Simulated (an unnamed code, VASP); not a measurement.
## Cross-check of Al35MoN36 (Mo_Al) between VASP and the unnamed code

Aim: how closely do two programs agree when they are given the same cell, functional and k mesh? The cell is taken from a series of runs on this material, whose earlier steps may have relaxed, scaled, displaced or heated it; both programs get it as it stands.

Main program and level: unnamed code; plane waves, with VASP 6.6.1 beside it; r2SCAN.

**1. The starting structure**

The cell holds 72 atoms: 35 Al, 36 N and 1 Mo. Cell: a = 9.320 Å, b = 9.320 Å, c = 9.956 Å, α = 90.0°, β = 90.0°, γ = 120.0°. It derives from AlN (AlN (P6_3mc)). Nearest the centre at fractional (0.444, 0.556, 0.500): Mo72 at 0.50 Å, N55 at 1.87 Å, N40 at 2.12 Å, N52 at 2.13 Å, N56 at 2.14 Å, Al7 at 3.02 Å, Al18 at 3.02 Å, Al22 at 3.02 Å. The cell carries charge −1.

Structure file:

```
Al N Mo
1.0
     9.31957    0.00000    0.00000
    -4.65978    8.07098    0.00000
     0.00000    0.00000    9.95648
Al N Mo
35 36 1
Direct
  0.22387 0.11371 0.25034
  0.10809 0.22029 0.50296
  0.22268 0.11171 0.75088
  0.11211 0.22349 0.99919
  0.21930 0.44357 0.25039
  0.10861 0.55621 0.50324
  0.22709 0.44745 0.74615
  0.11209 0.55639 0.99911
  0.22365 0.77782 0.25031
  0.11165 0.88993 0.49986
  0.22270 0.77895 0.75099
  0.11175 0.88981 0.00189
  0.55533 0.11128 0.25104
  0.44568 0.21974 0.50333
  0.55699 0.11229 0.75131
  0.44527 0.22333 0.99908
  0.55834 0.44331 0.25006
  0.55432 0.44722 0.74626
  0.44521 0.55638 0.00029
  0.55787 0.78209 0.25062
  0.44533 0.89301 0.50327
  0.55418 0.77459 0.74611
  0.44514 0.88942 0.99912
  0.89004 0.11141 0.25119
  0.77858 0.22299 0.49919
  0.88931 0.11231 0.75126
  0.77852 0.22303 0.00168
  0.89017 0.44619 0.25101
  0.78187 0.55589 0.50330
  0.88938 0.44460 0.75130
  0.77825 0.55632 0.99906
  0.88785 0.77774 0.25035
  0.78136 0.89352 0.50304
  0.88986 0.77883 0.75087
  0.77803 0.88943 0.99918
  0.22321 0.11297 0.44171
  0.11127 0.22149 0.18858
  0.22232 0.11131 0.94078
  0.11113 0.22169 0.69270
  0.19295 0.43073 0.43658
  0.11127 0.55702 0.18842
  0.22311 0.44565 0.93950
  0.11131 0.55700 0.69288
  0.22280 0.77876 0.44167
  0.11191 0.88966 0.19242
  0.22222 0.77929 0.94081
  0.11188 0.88967 0.69058
  0.55552 0.11152 0.44132
  0.44465 0.22126 0.18837
  0.55699 0.11249 0.94103
  0.44470 0.22146 0.69292
  0.57142 0.43019 0.43640
  0.44532 0.55598 0.19168
  0.55602 0.44554 0.93953
  0.44548 0.55620 0.68724
  0.57095 0.80880 0.43684
  0.44439 0.89009 0.18843
  0.55590 0.77846 0.93943
  0.44469 0.89041 0.69292
  0.88996 0.11164 0.44129
  0.77867 0.22282 0.19218
  0.88909 0.11249 0.94104
  0.77869 0.22292 0.69055
  0.89007 0.44606 0.44130
  0.78036 0.55704 0.18832
  0.88905 0.44456 0.94101
  0.78007 0.55673 0.69290
  0.88865 0.77840 0.44173
  0.77993 0.89019 0.18858
  0.89025 0.77926 0.94074
  0.77994 0.89045 0.69273
  0.44567 0.55595 0.44920
```

**2. The unnamed code: single point, r2SCAN**

The unnamed code runs on its PAW soft_1 files.

A single point takes one fixed geometry, so differences don't come from the geometry; what else differs is listed under the comparison.

input.yaml

```yaml
crystal:
  checkpoint: "../qm1.relax.run"
  host: checkpoint
total_charge: -1
basis:
  ecutwfc: 500
  xc_grid: 2
hamiltonian:
  xc: r2scan
  pseudopotentials: { kind: paw, paw: { folder: soft_1 } }
kpoints:
  mp_grid: { grid: [2, 2, 2], shift: [0.5, 0.5, 0.5] }
scf:
  occupations: { method: fermi_dirac, width: 0.01 }
  max_iter: 60
output:
  forces: true
  eigenvalues: true
  charged_corrections:
    epsilon: [4.49, 4.49, 4.72]
    static_epsilon: [8.15, 8.15, 9.65]
    defect_position: [0.444444, 0.555556, 0.499602]
  eigenstates: { localisation: true }
  populations: true
  band_densities: [{ bands: [v1, v1] }, { bands: [c1, c1] }]
  write_density: true
  write_potential: true
  volumetric_format: npy
  elf: true
checkpoint:
  read: "../qm1.relax.run"
  write: "../qm1.point.run"
  compress: false
  write_wavefunctions: false
  write_every: 100000
```

On the command line:

```sh
dft run input.yaml --threads 4 --pin off --max-ram 15073MiB --backend cpu --events-out ev --progress --plain --runs-dir out
```

Numbers of over 12 decimals in the logs are rounded to 6 here.

Output:

```text
crystal.checkpoint: the structure is that of <dir>, a `relax` run, at its step 8: its result, under r2scan at a charge of -1 e; 72 atoms read, 0 with a starting moment; crystal.structure_sha256 for this input is
Engine: dft, aarch64-unknown-linux-gnu
Pseudopotentials: kind: paw
Pseudopotential: Al, paw, valence charge 3, recommended cutoff 500 eV (meta_gga), soft_1/Al.paw
Pseudopotential: N, paw, valence charge 5, recommended cutoff 500 eV (meta_gga), soft_1/N.paw
Pseudopotential: Mo, paw, valence charge 14, recommended cutoff 500 eV (meta_gga), soft_1/Mo.paw
Functional definition: r2SCAN
  parameter k0 = 0.174
  parameter k1 = 0.065
  parameter a1 = 4.9479
  exchange = r2scan_x(k0 = k0, k1 = k1, a1 = a1)
  correlation = r2scan_c
Crystal: 72 atoms, lattice volume = 748.907 Å³
Basis set: ecut = 500 eV, 18913 PW (Γ), exchange–correlation on 144×144×150 points (8 copies of the dense FFT grid, shifted against one another)
Bands: 222, of which v1, the nominal top of the filled ones, is band 150 counted from 1 (149 counted from 0)
Symmetry: 1 space group operations
Space group: P1 (ITA 1), of the structure as read, at distance tolerance 9.1e-5 Å
k-points: 4 of 8 (time reversal used)
Non-local potential: Al, projectors of the file, l = 0: 2, l = 1: 2, l = 2: 1
Non-local potential: N, projectors of the file, l = 0: 2, l = 1: 2, l = 2: 1
Non-local potential: Mo, projectors of the file, l = 0: 3, l = 1: 2, l = 2: 2, l = 3: 1
PAW form: soft (Blöchl's): semilocal exchange-correlation on the pseudo side does not see the compensation charge
PAW frozen core: Al, regenerated for the run's functional (the file was generated under x = pbe(κ = 0.804, μ = 0.219515), c = pbe(β = 0.066725))
PAW frozen core: N, regenerated for the run's functional (the file was generated under x = pbe(κ = 0.804, μ = 0.219515), c = pbe(β = 0.066725))
PAW frozen core: Mo, regenerated for the run's functional (the file was generated under x = pbe(κ = 0.804, μ = 0.219515), c = pbe(β = 0.066725))
PAW one-centre angular grid: Al, 302 points (default); XC on 160 Gauss nodes
PAW one-centre angular grid: N, 302 points (default); XC on 160 Gauss nodes
PAW one-centre angular grid: Mo, 590 points (default); XC on 160 Gauss nodes
Initial density: read from a saved state, or passed on in memory by an earlier SCF of this step, an earlier step, the calling program or the single point that the run made first
Stability of the state it starts from, as read at its close in the unpolarized treatment: not read negative (Ritz values of 1 − χ₀K, real part plus size of imaginary part, from 1.0 to 1.4, by its mixing steps under no symmetry)
Initial wavefunctions: pseudopotential atomic-orbital guess — the wavefunctions supplied were not used: k-point sampling differs
Functional: x = r2scan, c = r2scan; τ floored in thin density (d = 2e-4 eV/Å³)
iter 1 solved again at ethr=4.91e-6 eV; its pass at ethr=3.10e-3 eV (dr2=1.47e-2 eV) is discarded
SCF iter   1: F=—  HF=-37835.908231 eV  |F-HF|=—  |Δ(HF+E_count)|=         —  Δρ=1.58e-3  dr2=1.33e-2  dr2_τ=9.77e-4  ethr=4.91e-6  ⟨swp⟩=8.2  Hψ=6390  notcnv=0
preconditioner: auto → Resta (q_TF=auto, 2.342 Å⁻¹)  ε∞=3.8  [insulator: Δε(μ)=1.179 eV  Ē_g=13.945 eV  σ=0.010 eV  W_gap=1.00  n_scr=162 (ndim 8)  ℏωp=23.2 eV  f_vac=0.000  D(μ)=0.00/eV (n_scr^D=0)  ε∞_Penn≈3.8]
SCF iter   2: F=—  HF=-37835.907174 eV  |F-HF|=—  |Δ(HF+E_count)|=   1.06e-3  Δρ=7.68e-4  dr2=1.90e-3  dr2_τ=2.60e-4  ethr=4.43e-6  ⟨swp⟩=3.0  Hψ=1705  notcnv=0  defer=62
SCF iter   3: F=—  HF=-37835.907673 eV  |F-HF|=—  |Δ(HF+E_count)|=   4.99e-4  Δρ=3.12e-4  dr2=4.12e-4  dr2_τ=3.22e-5  ethr=6.35e-7  ⟨swp⟩=1.2  Hψ=823  notcnv=0  defer=62
SCF iter   4: F=—  HF=-37835.907822 eV  |F-HF|=—  |Δ(HF+E_count)|=   1.49e-4  Δρ=7.48e-5  dr2=7.20e-5  dr2_τ=9.90e-6  ethr=1.37e-7  ⟨swp⟩=2.0  Hψ=1409  notcnv=0  defer=62
SCF iter   5: F=—  HF=-37835.907278 eV  |F-HF|=—  |Δ(HF+E_count)|=   5.44e-4  Δρ=2.92e-5  dr2=6.53e-6  dr2_τ=6.81e-7  ethr=2.40e-8  ⟨swp⟩=2.0  Hψ=1421  notcnv=0  defer=62
SCF iter   6: F=—  HF=-37835.907279 eV  |F-HF|=—  |Δ(HF+E_count)|=   8.99e-7  Δρ=1.09e-5  dr2=7.93e-7  dr2_τ=1.31e-7  ethr=2.18e-9  ⟨swp⟩=2.0  Hψ=1417  notcnv=0  defer=62
SCF iter   7: F=-37835.907279 eV  HF=-37835.907279 eV  |F-HF|=1.83e-9  |Δ(HF+E_count)|=   1.74e-8  Δρ=2.11e-6  dr2=2.28e-8  dr2_τ=3.36e-9  ethr=3.33e-11  ⟨swp⟩=10.2  Hψ=5863  notcnv=0
SCF 1 converged in 7 iterations: F = -37835.907279 eV  dr2 = 2.28e-8
  greatest PAW one-centre occupation: 0.999 electrons in one spin orbital (limit 2), on the Mo atom at site 33 (counted from 0), in its partial waves of l = 0
SCF converged after 7 iterations
Free energy (F): -37835.907279 eV
Harris-Foulkes:  -37835.907279 eV  (|F-HF|=1.83e-9)
Internal energy: -37835.907279 eV  (E = F + TS)
E sigma→0 (E₀):  -37835.907279 eV
Fermi energy:    11.163965 eV
[...]
k-point 1: bands = [... 146 lower, 6.9266, 6.9645, 10.5356, 10.5739, 11.7534, 11.9948, 12.6015, 13.1652, ... 68 higher]
  k-point 2: bands = [... 146 lower, 6.8991, 6.9609, 10.5114, 10.5387, 11.8597, 12.0224, 12.4428, 12.9276, ... 68 higher]
  k-point 3: bands = [... 146 lower, 6.8970, 6.9605, 10.5103, 10.5397, 11.8521, 12.0297, 12.4438, 12.9401, ... 68 higher]
--- Löwdin populations: 72 sites ---
  site symbol       q [e]
     0     Al      1.8751
     1     Al      1.8822
     2      N      6.0681
     3      N      6.0782
     4     Al      1.8723
     5     Al      1.8730
     6      N      6.0767
     7      N      6.0765
     8     Al      1.9025
     9     Al      1.8825
    10      N      5.9760
    11      N      6.0785
    12     Al      1.8834
    13     Al      1.8728
    14      N      6.0719
    15      N      6.0767
    16     Al      1.8749
    17     Al      1.8786
    18      N      6.0688
    19      N      6.0725
    20     Al      1.8723
    21     Al      1.8708
    22      N      6.0770
    23      N      6.0750
[...]
64     Al      1.8752
    65     Al      1.8820
    66      N      6.0681
    67      N      6.0781
    68     Al      1.8723
    69     Al      1.8730
    70      N      6.0767
    71      N      6.0766
  spilling = 0.008500 (of n_electrons = 300.000000)
--- Band densities, each state counted as filled ---
  window                                       electrons  max residual (eV)  cut levels
  bands: [v1, v1]                               2.000000             1.0e-9           0
  bands: [c1, c1]                               2.000000             7.0e-5           0
```

Run time: 89 s. Hardware: 4 threads of Arm Neoverse V1, shared host; peak memory 4.1 GiB.

In the SCF lines HF is the Harris–Foulkes energy and dr2 the Hartree energy of the density residual, in eV; the loop may stop once dr2 is under the threshold and the program's other checks hold. Hψ counts applications of the Hamiltonian.

**3. VASP: single point, r2SCAN**

The same cell, functional, mesh and smearing now go to VASP, with its own data sets.

Lines of VASP's logs that name or quote its potential files are left out.

INCAR

```
SYSTEM = Al35MoN36
PREC = Accurate
ENCUT = 580
EDIFF = 1E-06
NELM = 120
ISMEAR = -1
SIGMA = 0.01
LREAL = Auto
ALGO = Normal
METAGGA = R2SCAN
LASPH = .TRUE.
NELECT = 300
NBANDS = 200
LORBIT = 11
LWAVE = .FALSE.
LCHARG = .FALSE.
ISIF = 2
ISYM = 0
GGA_COMPAT = .FALSE.
EFERMI = MIDGAP
LMIXTAU = .TRUE.
KPAR = 4
```

POSCAR

```
Al35MoN36
1.0
    9.3195655359      0.0000000860      0.0000000000
   -4.6597828424      8.0709804634      0.0000000000
    0.0000000000      0.0000000000      9.9564777190
Al N Mo
35 36 1
Direct
    0.2238668138      0.1137138116      0.2503405023
    0.1080931472      0.2202889965      0.5029642782
    0.2226828549      0.1117070072      0.7508787247
    0.1121144618      0.2234917059      0.9991856372
    0.2193025854      0.4435674233      0.2503921532
    0.1086094312      0.5562098660      0.5032375714
    0.2270855940      0.4474504495      0.7461472040
    0.1120942527      0.5563907652      0.9991124282
    0.2236480375      0.7778173916      0.2503130908
    0.1116501709      0.8899309569      0.4998631721
    0.2226950082      0.7789498781      0.7509936904
    0.1117497830      0.8898123925      0.0018868905
    0.5553349369      0.1112827946      0.2510372238
    0.4456803224      0.2197378678      0.5033252071
    0.5569941024      0.1122898595      0.7513112529
    0.4452742229      0.2233285649      0.9990846653
    0.5583440988      0.4433082202      0.2500640963
    0.5543172593      0.4472207256      0.7462559182
    0.4452104044      0.5563789118      0.0002945490
    0.5578721662      0.7820882931      0.2506238065
    0.4453324669      0.8930123503      0.5032657775
    0.5541831252      0.7745851446      0.7461092803
    0.4451360608      0.8894206441      0.9991249809
    0.8900404418      0.1114093006      0.2511879190
    0.7785772764      0.2229928432      0.4991884550
    0.8893083610      0.1123149947      0.7512594093
    0.7785159404      0.2230317989      0.0016767598
    0.8901731409      0.4461894639      0.2510115792
    0.7818718877      0.5558909413      0.5032982879
    0.8893848130      0.4445990702      0.7512962693
    0.7782481282      0.5563156067      0.9990571117
    0.8878454512      0.7777370214      0.2503489190
    0.7813551486      0.8935197833      0.5030430359
    0.8898632144      0.7788276902      0.7508673129
    0.7780337476      0.8894304001      0.9991790343
    0.2232074440      0.1129749731      0.4417112510
    0.1112738168      0.2214890383      0.1885836342
    0.2223200364      0.1113145211      0.9407758420
    0.1111333596      0.2216923001      0.6927038505
    0.1929529762      0.4307327112      0.4365817407
    0.1112685596      0.5570157672      0.1884198343
    0.2231068919      0.4456539774      0.9395039398
    0.1113133732      0.5569975279      0.6928841479
    0.2228029189      0.7787557414      0.4416687629
    0.1119061774      0.8896591671      0.1924214216
    0.2222179823      0.7792933880      0.9408054277
    0.1118758686      0.8896687108      0.6905766711
    0.5555179735      0.1115214098      0.4413207964
    0.4446500306      0.2212561895      0.1883693462
    0.5569866330      0.1124890189      0.9410284614
    0.4447021410      0.2214632435      0.6929165792
    0.5714158865      0.4301883323      0.4364003310
    0.4453249896      0.5559807771      0.1916773641
    0.5560245799      0.4455358633      0.9395270023
    0.4454795973      0.5562009470      0.6872414261
    0.5709476796      0.8087968290      0.4368402918
    0.4443882837      0.8900919554      0.1884259766
    0.5559014113      0.7784550863      0.9394282481
    0.4446863732      0.8904146711      0.6929219191
    0.8899581667      0.1116420554      0.4412943450
    0.7786698513      0.2228230038      0.1921798811
    0.8890869152      0.1124889666      0.9410375303
    0.7786863908      0.2229224837      0.6905501421
    0.8900717970      0.4460589533      0.4412973168
    0.7803614404      0.5570356848      0.1883222899
    0.8890456029      0.4445564648      0.9410066906
    0.7800731065      0.5567282360      0.6929023709
    0.8886475766      0.7783999749      0.4417285942
    0.7799260193      0.8901879500      0.1885784067
    0.8902545035      0.7792553970      0.9407373160
    0.7799447602      0.8904474890      0.6927337923
    0.4456745053      0.5559548497      0.4491971038
```

KPOINTS

```
Points of the shifted mesh
8
Reciprocal
 0.2500000000  0.2500000000  0.2500000000 1
 0.2500000000  0.2500000000  0.7500000000 1
 0.2500000000  0.7500000000  0.2500000000 1
 0.2500000000  0.7500000000  0.7500000000 1
 0.7500000000  0.2500000000  0.2500000000 1
 0.7500000000  0.2500000000  0.7500000000 1
 0.7500000000  0.7500000000  0.2500000000 1
 0.7500000000  0.7500000000  0.7500000000 1
```

Potentials, in the order of the species: Al, N and Mo_sv (PBE family, release 64).

On the command line:

```sh
mpirun -np 8 vasp_std
```

Output:

```text
[banner, memory and clock lines left out]
running    8 mpi-ranks, on    1 nodes
[...]
|                                                                             |
|           W    W    AA    RRRRR   N    N  II  N    N   GGGG   !!!           |
|           W    W   A  A   R    R  NN   N  II  NN   N  G    G  !!!           |
|           W    W  A    A  R    R  N N  N  II  N N  N  G       !!!           |
|           W WW W  AAAAAA  RRRRR   N  N N  II  N  N N  G  GGG   !            |
|           WW  WW  A    A  R   R   N   NN  II  N   NN  G    G                |
|           W    W  A    A  R    R  N    N  II  N    N   GGGG   !!!           |
|                                                                             |
|     For optimal performance we recommend to set                             |
|       NCORE = 2 up to number-of-cores-per-socket                            |
|     NCORE specifies how many cores store one orbital (NPAR=cpu/NCORE).      |
|     This setting can greatly improve the performance of VASP for DFT.       |
[...]
DAV:   5    -0.859562198193E+03   -0.59084E-01   -0.58989E-01  3888   0.175E+00BRMIX: very serious problems
 the old and the new charge density differ
 old charge density:   299.00000 new  300.00000
BRMIX: very serious problems
 the old and the new charge density differ
 old charge density:   299.00000 new  300.00000
BRMIX: very serious problems
 the old and the new charge density differ
 old charge density:   299.00000 new  300.00000
BRMIX: very serious problems
 the old and the new charge density differ
 old charge density:   299.00000 new  300.00000
    0.604E+01
DAV:   6    -0.724794282933E+03    0.13477E+03   -0.32503E+02  3656   0.355E+01    0.251E+01
DAV:   7    -0.696561924196E+03    0.28232E+02   -0.20584E+01  3680   0.123E+01    0.151E+01
DAV:   8    -0.700217341761E+03   -0.36554E+01   -0.47263E+00  3408   0.736E+00    0.754E+00
DAV:   9    -0.692938958372E+03    0.72784E+01   -0.37097E+00  3400   0.594E+00    0.976E-01
[...]
DAV:  21    -0.695884171405E+03   -0.23657E-05   -0.46457E-05  3576   0.156E-02    0.707E-03
DAV:  22    -0.695884176884E+03   -0.54786E-05   -0.61254E-06  3448   0.749E-03    0.194E-03
DAV:  23    -0.695884177024E+03   -0.14042E-06   -0.10791E-06  1920   0.285E-03
   1 F= -.69588418E+03 E0= -.69588418E+03  d E =0.000000E+00
```

Hardware: 8 MPI ranks of Intel Xeon Platinum 8259CL at 2.50GHz (Skylake/Cascade Lake), shared host.

From OUTCAR (step 3):

```text
 POSITION                                       TOTAL-FORCE (eV/Angst)
 -----------------------------------------------------------------------------------
      1.55646      0.91778      2.49251         0.029597     -0.007871     -0.036616
     -0.01912      1.77795      5.00775         0.035568     -0.010497      0.032614
      1.55478      0.90159      7.47611         0.024603     -0.020229     -0.015069
      0.00344      1.80380      9.94837        -0.028764      0.009268     -0.023804
     -0.02312      3.58002      2.49302         0.033405     -0.015393     -0.044253
     -1.57962      4.48916      5.01047        -0.081274      0.014466     -0.004888
      0.03132      3.61136      7.42900         0.019972     -0.031380      0.007163
     -1.54799      4.49062      9.94764        -0.028855      0.014161     -0.028326
     -1.54016      6.27775      2.49224         0.030883     -0.019530     -0.040985
     -3.10635      7.18262      4.97688        -0.032210      0.021622     -0.010395
     -1.55432      6.28689      7.47725         0.026783     -0.012450     -0.020463
     -3.10487      7.18166      0.01879        -0.032676      0.018107     -0.010687
      4.65693      0.89816      2.49945         0.025341     -0.012296     -0.021281
      3.12962      1.77350      5.01135        -0.008659      0.024068     -0.027867
[...]
-----------------------------------------------------------------------------------
    total drift:                                0.007411      0.008574      0.012383

  FREE ENERGIE OF THE ION-ELECTRON SYSTEM (eV)
  ---------------------------------------------------
  free  energy   TOTEN  =      -695.8841770242 eV

  energy  without entropy=     -695.8841770242  energy(sigma->0) =     -695.88417702
```

The cell is charged against a uniform background.

The run ends at a pressure of 3.75 GPa, with forces up to 0.19 eV/Å.

**4. Comparison**

Known differences besides the potentials themselves: VASP keeps PBE cores, the unnamed code makes them for the functional; the cutoff is 500 eV in the unnamed code and 580 eV in VASP (PREC = Accurate, projectors in real space). Total energies have different zeros and are not compared.

Compared:

```tsv
quantity	unnamed code	VASP	difference
gap on the k mesh (eV)	1.179	1.175	+0.005
```

Forces on 7 of the 72 atoms, those with the largest forces and the largest differences (eV/Å; atoms numbered as in POSCAR):

```tsv
atom	unnamed code x, y, z	VASP x, y, z
Al6	-0.078, 0.013, -0.015	-0.081, 0.014, -0.005
Al21	-0.049, 0.064, -0.009	-0.051, 0.067, 0.002
N40	0.079, -0.030, -0.006	0.047, -0.049, -0.009
N44	0.078, -0.045, 0.029	0.081, -0.046, 0.027
N52	0.083, -0.051, 0.011	0.117, -0.070, 0.008
N56	0.059, -0.067, -0.024	0.059, -0.030, -0.027
Mo72	-0.157, 0.095, 0.049	-0.158, 0.096, 0.041
```

The forces differ by 6.2 meV/Å r.m.s., which is 19.2 % of the r.m.s. force of 0.032 eV/Å (both taken over all components). A gap on the mesh is an upper bound, since the band edges may lie between its points. The cell carries a charge of -1 e against a uniform background, so its pressure also hangs on how the neutralising background is counted, and in a defect's cell a gap may be the spacing between its levels.

**5. What came out**

```json
{
  "r.m.s. force difference (single point, r2SCAN)": "6.2 meV/Å"
}
```

The r.m.s. force difference is 6.2 meV/Å (single point, r2SCAN), within the 12 meV/Å picked in this series as the mark of a large difference. How closely two codes agree says nothing of how well the functional describes the real material.

[Lines on the potential files, build, host, timing and source positions are cut from VASP's logs without a mark.]

[Logs are printed without paths, hosts, clocks, repeated set-up lines and the standing remarks that a program may print on its own settings, such as how far it seeks lower states.]

[Hosts, paths, dates, database ids (printed as entryN), source tags and the programs' standing remarks are cut or masked in the printed files.]

[VASP runs that did not converge can be left out without a line of their own.]
